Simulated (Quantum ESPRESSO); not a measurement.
TiAu: equation of state with PBEsol

TiAu:

```xyz
4
Lattice="4.6151 0.0000 0.0000 0.0000 2.9552 0.0000 0.0000 0.0000 4.9475" Properties=species:S:1:pos:R:3 pbc="T T T"
Au    3.4613    1.4776    3.3440
Au    1.1538    1.4776    1.6035
Ti    3.4613    0.0000    0.8896
Ti    1.1538    0.0000    4.0579
```

The cell is a database's computed one.

```
Program             : Quantum ESPRESSO 7.5
Task                : equation of state
Functional          : PBEsol
Potentials or basis : GBRV 1.5 PBEsol
Cutoff              : 612 eV
Density cutoff      : 4898 eV
k mesh              : 6 × 9 × 6
Occupations         : fermi-dirac, width 0.05 eV
Spin                : no spin polarisation
```

| Item | Value |
| --- | --- |
| Equilibrium volume | 16.20 Å³/atom |
| Bulk modulus at fixed shape and positions | 166 GPa |
| Pressure derivative of the bulk modulus | 4.9 |

Energy against volume, from the lowest point:
```csv
volume (Å³/atom),energy (meV/atom)
15.857,3.88
16.194,0.00
16.532,3.43
16.869,13.32
17.206,28.95
17.544,49.63
17.881,74.79
```

All runs of the series together: 8.5 min on 2 threads of Arm Neoverse V2 (shared host).

Caveat: the cell was scaled at fixed shape and fractional positions, which overstates the stiffness of a crystal with free parameters, most of all of layers and chains. The run has no spin-orbit coupling, so splittings on Au are missing.
